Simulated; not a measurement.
# Structure relaxation of NbCo3

The calculation used an electronic-structure code, DFT PBE, scalar-relativistic, plane waves, PAW. Cutoff 420 eV, Γ-centred k mesh, Gaussian smearing, no spin polarisation in the final step.

The start is a database structure of NbCo3, space group P6_3/mmc (No. 194).

```yaml
crystal:
  lattice:
    - [5.14158, 0.00000, 0.00000]
    - [-2.57079, 4.45274, 0.00000]
    - [0.00000, 0.00000, 4.11789]
  atoms:
    - { symbol: Nb, position: [0.66667, 0.33333, 0.25000] }
    - { symbol: Nb, position: [0.33333, 0.66667, 0.75000] }
    - { symbol: Co, position: [0.31389, 0.15694, 0.75000] }
    - { symbol: Co, position: [0.84306, 0.68611, 0.75000] }
    - { symbol: Co, position: [0.15694, 0.84306, 0.25000] }
    - { symbol: Co, position: [0.68611, 0.84306, 0.25000] }
    - { symbol: Co, position: [0.15694, 0.31389, 0.25000] }
    - { symbol: Co, position: [0.84306, 0.15694, 0.75000] }
```

Steps on the 6×6×4 mesh (8 atoms). 4 of 5 steps are shown, and the free energy counts from the last. Trial steps that were taken back and renewals of the plane-wave basis can be among the rows.

```json
{"step": "1", "ΔF (meV/atom)": "3.8", "V (Å³/atom)": "11.78", "P (GPa)": "4.56", "largest force component (eV/Å)": "0.214"}
{"step": "2", "ΔF (meV/atom)": "0.8", "V (Å³/atom)": "11.96", "P (GPa)": "0.75", "largest force component (eV/Å)": "0.159"}
{"step": "3", "ΔF (meV/atom)": "0.2", "V (Å³/atom)": "11.99", "P (GPa)": "-0.01", "largest force component (eV/Å)": "0.053"}
{"step": "5", "ΔF (meV/atom)": "0.0", "V (Å³/atom)": "11.99", "P (GPa)": "0.03", "largest force component (eV/Å)": "0.000"}
```

A final relaxation ran on a 12×12×10 mesh. The relaxed crystal, P6_3/mmc (No. 194):

```cif
data_structure
_symmetry_space_group_name_H-M 'P6_3/mmc'
_symmetry_Int_Tables_number 194
_cell_length_a 5.1689
_cell_length_b 5.1689
_cell_length_c 4.1464
_cell_angle_alpha 90.000
_cell_angle_beta 90.000
_cell_angle_gamma 120.000
_cell_volume 95.94
loop_
_atom_site_label
_atom_site_type_symbol
_atom_site_symmetry_multiplicity
_atom_site_Wyckoff_symbol
_atom_site_fract_x
_atom_site_fract_y
_atom_site_fract_z
_atom_site_occupancy
Nb1 Nb 2 d 0.66667 0.33333 0.25000 1
Co1 Co 6 h 0.31598 0.15799 0.75000 1
```

```
Volume per atom          : 11.99 Å³
Density                  : 9.34 g/cm³
Energy over the elements : -0.18 eV/atom
Gap on the 12×12×10 mesh : 0 eV (a metal)
```

The zero of energy is the elements' standard structures at the same level; no fitted shifts are applied.

The final run used a 12×12×10 mesh on its 8-atom cell and 0.10 eV smearing. The k mesh leaves about 4 meV/atom of noise in metals.

A structure relaxed within its symmetry needn't be a true minimum.

Cost: 3 runs of about 2.8 core-minutes in all, on Intel Xeon 6975P-C (Granite Rapids) (shared hosts).